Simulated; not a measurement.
YS: pressure against volume scale

Periodic Kohn-Sham DFT of a crystal at fixed atoms, scaled to volume_scale times the given cell; pressure positive in compression, energy less spherical unpolarised free atoms, largest_vzz the field gradient of largest size among the nuclei. The results are calculated, by an electronic-structure code.

The cell before it is scaled or strained (space group Fm-3m, No. 225):
```
YS
1.0
      0.0000     2.7625     2.7625
      2.7625     0.0000     2.7625
      2.7625     2.7625     0.0000
Y S
1 1
Direct
  0.50000 0.50000 0.50000
  0.00000 0.00000 0.00000
```

Settings of every row: method frozen-core PAW; functional LDA; relativity scalar; k mesh 10x10x10; filling fermi-dirac; smearing width 0.03 eV; wave cutoff 420 eV; paw set soft_2.

Atom start moment: 0 on all atoms.

Limits: PAW files made with PBE; the cell comes from a prototype or a list of computed structures and needn't be the stable phase.

| row | volume scale | V (Å³/atom) | pressure (GPa) |
| --- | --- | --- | --- |
| 1 | 0.95 | 20.028 | -0.843 |
| 2 | 0.975 | 20.555 | -3.458 |
| 3 | 1 | 21.082 | -5.728 |
| 4 | 1.025 | 21.609 | ? |
| 5 | 1.05 | 22.136 | -9.399 |

Question: what pressure should row 4 give?

Worked fit of pressure. Take u = (V_r/V)^(2/3) − 1 with V_r = 20.819 Å³ an atom, which is twice the finite (Eulerian) strain; such expansions in the strain, on which the Birch-Murnaghan equation of state is built, carry the rest volume and the bulk modulus. The shown rows have u = 0.02616, 0.00854, -0.00833, -0.04007. Least squares give pressure = −4.6349 + 134.644 × u + 393.21 × u² GPa; a straight line predicts inner rows, each left out in turn, worse (root mean square 0.27 against 0.0032 GPa). The rows lie off it by 0.001, -0.002, 0.001, 0.000. The withheld row has u = -0.02452, so the fit gives −4.6349 + 134.644 × (-0.02452) + 393.21 × (-0.02452)² = -7.700 GPa.

The calculation gave -7.695 GPa. The fit lies 0.005 GPa (0.058 % of the column's range) below it; its largest miss of a shown row is 0.002 GPa.

Cost: 5 timed runs behind this (inputs of 2 atoms) needed 2.8 to 12 s of wall time each (median 2.8 s), on one thread (processor not recorded). The program was a development build.
